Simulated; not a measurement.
Input and command of a calculation (plane waves; scalar-relativistic PAW potentials unless the input names others):

```yaml
crystal:
  lattice:
    - [0.0, 2.8429626666, 2.8429626666]
    - [2.8429626666, 0.0, 2.8429626666]
    - [2.8429626666, 2.8429626666, 0.0]
  atoms:
    - { symbol: Ca, position: [0.0, 0.0, 0.0] }
    - { symbol: Se, position: [0.5, 0.5, 0.5] }
basis:
  ecutwfc: "400 K"
kpoints:
  mp_grid: { grid: [8, 8, 8] }
hamiltonian:
  xc: pbesol
scf:
  occupations: { method: fixed }
  max_iter: 75
output:
  forces: true
  eigenvalues: true
  stress: true
```

```bash
dft run input.yaml --threads 1 --pin off --max-ram 1228MiB --backend cpu --events-out ev --progress --plain --runs-dir out
```

**Question.** What is wrong with this input?

**Answer.** The program refuses it, because of a cutoff in the wrong unit (basis.ecutwfc: 420 → "400 K"). With the sound run's settings it is accepted.

Abridged log:
```
Error: inconsistent input (basis.ecutwfc, kpoints): the smallest per-k basis holds n_pw = 0 plane waves (k-point 1, counted from 0 among those solved) but the deck needs at least 14 band(s) per channel, and no run solves more bands than the smallest per-k basis has plane waves; raise basis.ecutwfc until the smallest per-k basis, which caps the automatic band count, holds at least 14 plane waves
```